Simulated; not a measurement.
# Na2HgO2: relaxation and properties

The task, for Na2HgO2: find the equilibrium cell and see whether it has a gap, which orbitals make up the states near it and how charge is shared.

Computed with an electronic-structure code (DFT PBE, scalar-relativistic, plane waves, PAW, unless a step's input says otherwise).

### Step 1. Starting point

The structure is tetragonal, space group I4/mmm (No. 139). Conventional cell: a = 3.413 Å, b = 3.413 Å, c = 13.300 Å, α = 90.00°, β = 90.00°, γ = 90.00°. Around Na (site symmetry 4mm) lie 5 O at 2.35 to 2.44 Å. Hg (site symmetry 4/mmm) is surrounded by 2 O at 1.97 Å. Around O (site symmetry 4mm) lie 1 Hg at 1.97 Å and 5 Na at 2.35 to 2.44 Å.

As a file:

```xyz
5
Lattice="-1.7065 1.7065 6.6500 1.7065 -1.7065 6.6500 1.7065 1.7065 -6.6500" Properties=species:S:1:pos:R:3 pbc="T T T"
Na    0.0000    0.0000    4.3225
Na    0.0000    0.0000    8.9775
Hg    0.0000    0.0000    0.0000
O     0.0000    0.0000    1.9684
O     0.0000    0.0000   11.3316
```

The structure comes from the Crystallography Open Database.

### Step 2. A first look at the start

Input file input.yaml:

```yaml
crystal:
  lattice:
    - [-1.7065, 1.7065, 6.65]
    - [1.7065, -1.7065, 6.65]
    - [1.7065, 1.7065, -6.65]
  atoms:
    - { symbol: Na, position: [0.325, 0.325, 0.0] }
    - { symbol: Na, position: [0.675, 0.675, 0.0] }
    - { symbol: Hg, position: [0.0, 0.0, 0.0] }
    - { symbol: O, position: [0.148, 0.148, 0.0] }
    - { symbol: O, position: [0.852, 0.852, 0.0] }
basis:
  ecutwfc: 420
kpoints:
  mp_grid: { grid: [8, 8, 8] }
hamiltonian:
  xc: pbe
scf:
  occupations: { method: gaussian, width: 0.1 }
output:
  forces: true
  stress: true
  eigenvalues: true
```

Command:

```console
$ dft run input.yaml --threads 1 --pin off --max-ram 2560MiB --backend cpu --events-out ev --progress --plain --runs-dir out
```

Standard output, cut to the lines that bear on the results:

```text
Warning: RAYON_NUM_THREADS=1 ignored (pool sized by the plan → 1); use --threads N
[...]
Pseudopotentials: kind: paw
Pseudopotential: Na, paw, valence charge 9, recommended cutoff 420 eV (normal), Na.paw
Pseudopotential: Hg, paw, valence charge 20, recommended cutoff 420 eV (normal), Hg.paw
Pseudopotential: O, paw, valence charge 6, recommended cutoff 420 eV (normal), O.paw
Functional definition: PBE
[...]
Crystal: 5 atoms, lattice volume = 77.463 Å³
Basis set: ecut = 420 eV, 1503 PW (Γ), FFT grids on a1+a3, a2+a3, a3, exchange–correlation on 48×48×96 points (8 copies of the dense FFT grid, shifted against one another)
Bands: 30, of which v1, the nominal top of the filled ones, is band 25 counted from 1 (24 counted from 0)
[...]
SCF converged after 6 iterations
Free energy (F): -17921.588864 eV
[...]
E sigma→0 (E₀):  -17921.588864 eV
Fermi energy:    7.409356 eV
[...]
--- Forces (eV/Å), atoms counted from 1 ---
  atom   1  Na    -0.00000000     0.00000000    -0.07520485
  atom   2  Na     0.00000000    -0.00000000     0.07520485
  atom   3  Hg     0.00000000     0.00000000     0.00000000
  atom   4  O      0.00000000     0.00000000     0.39216857
  atom   5  O     -0.00000000     0.00000000    -0.39216857
[...]
--- Stress (GPa, compression-positive) ---
        1.750890       0.000000       0.000000
        0.000000       1.750890      -0.000000
        0.000000      -0.000000       4.749463
  P = ⅓ Tr σ = 2.7504 GPa (27.504 kbar)
--- Band table (eV; the first three rows and the last of 59) ---
[...]
```

It took 2.5 s on 1 thread of AMD EPYC 9R45 (Zen 5), shared host; peak memory 0.45 GiB.

From the probe: pressure 2.8 GPa, largest force 0.39 eV/Å, gap on this mesh 1.84 eV. The gap decides the next run's mesh: 12×12×12 points and a smearing of 0.02 eV.

[end of part 1 of 4]
